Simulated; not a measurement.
CsI:

```
CELL_PARAMETERS angstrom
4.56670 0.00000 0.00000
0.00000 4.56670 0.00000
0.00000 0.00000 4.56670
ATOMIC_POSITIONS crystal
Cs 0.00000 0.00000 0.00000
I 0.50000 0.50000 0.50000
```

* Program: an electronic-structure code
* Task: relaxation of cell and atoms
* Functional: revPBE
* Dispersion: D4
* Potentials or basis: built-in PAW
* Cutoff: 420 eV (not typed: the program's choice for these potentials)
* k mesh: 6 × 6 × 6
* Occupations: fermi-dirac, width 0.05 eV
* Spin: no spin polarisation

At the start: volume 47.62 Å³/atom.

Problem. How do energy, volume and symmetry change on relaxing?

Solution. It ends after 5 steps and the volume is 51.00 Å³/atom (+7.1 %); space group Pm-3m (No. 221, to 0.05 Å).

The path:
```tsv
step	energy change (eV)	largest force (eV/Å)	volume (Å³)
1	0.0000	0.0000	95.24
2	-0.0077	0.0000	97.26
3	-0.0145	0.0000	101.45
4	-0.0146	0.0000	102.00
5	-0.0148	0.0000	102.00
```

Final structure:
```
Cs I
1.0
     4.67238    0.00000    0.00000
     0.00000    4.67238    0.00000
     0.00000    0.00000    4.67238
Cs I
1 1
Direct
  0.00000 0.00000 0.00000
  0.50000 0.50000 0.50000
```

Caveat: the plane-wave basis is chosen anew once the cell has moved, so the energies of steps on either side of that aren't comparable; the PAW data sets come from PBE, with cores solved anew for the run's functional, which leaves a small shift of forces and pressure.

Cost: the revPBE+D4 cell relaxation behind this (2 atoms in its input) took 9.4 s (wall time) on 2 threads of Intel Xeon at 2.5 GHz (Skylake/Cascade Lake), with a peak memory of 0.41 GiB. Command: `dft run input.yaml --threads 2 --pin off --max-ram 5632MiB --backend cpu --events-out ev --progress --plain --runs-dir out`. The host was shared with other jobs. The program was a development build.
